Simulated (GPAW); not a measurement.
Crystal: Pb.

```xyz
1
Lattice="0.0000 2.4750 2.4750 2.4750 0.0000 2.4750 2.4750 2.4750 0.0000" Properties=species:S:1:pos:R:3 pbc="T T T"
Pb    0.0000    0.0000    0.0000
```

| Quantity | Value |
| --- | --- |
| Program | GPAW 26.7.0 |
| Task | relaxation of cell and atoms |
| Functional | PBEsol |
| Dispersion | D3(BJ) |
| Potentials or basis | PAW data sets generated in the run's folder for this functional |
| Cutoff | 600 eV |
| Basis | pw |
| k mesh | 9 × 9 × 9 |
| Occupations | fermi-dirac, width 0.05 eV |
| Spin | no spin polarisation |

At the start: pressure -3.3 GPa; volume 30.32 Å³/atom.

**Question.** How do energy, volume and symmetry change on relaxing?

**Answer.** Over 4 steps the energy falls by 21.3 meV/atom and the volume is 28.36 Å³/atom (-6.5 %); space group Fm-3m (No. 225, to 0.05 Å).

Step by step:
| step | energy change (eV) | largest force (eV/Å) | pressure (GPa) | volume (Å³) |
| --- | --- | --- | --- | --- |
| 1 | 0.0000 | 0.0000 | -3.29 | 30.32 |
| 2 | -0.0135 | 0.0000 | -2.11 | 29.52 |
| 3 | -0.0211 | 0.0000 | 0.23 | 28.24 |
| 4 | -0.0213 | 0.0000 | -0.01 | 28.36 |

Final structure:
```xyz
1
Lattice="0.0000 2.4205 2.4205 2.4205 0.0000 2.4205 2.4205 2.4205 0.0000" Properties=species:S:1:pos:R:3 pbc="T T T"
Pb    0.0000    0.0000    0.0000
```

The cell as given is a measured one (30.32 Å³/atom); PBEsol+D3(BJ) puts the equilibrium volume -6.5 % from it, thermal expansion not counted.

Caveat: the real-space grid changes only in steps as the cell moves; pairwise dispersion overbinds metals, which lowers pressure and volume.

Timing: the PBEsol+D3(BJ) cell relaxation behind this needed 31 s of wall time on one thread of Arm Neoverse V1. The host was shared with other jobs.
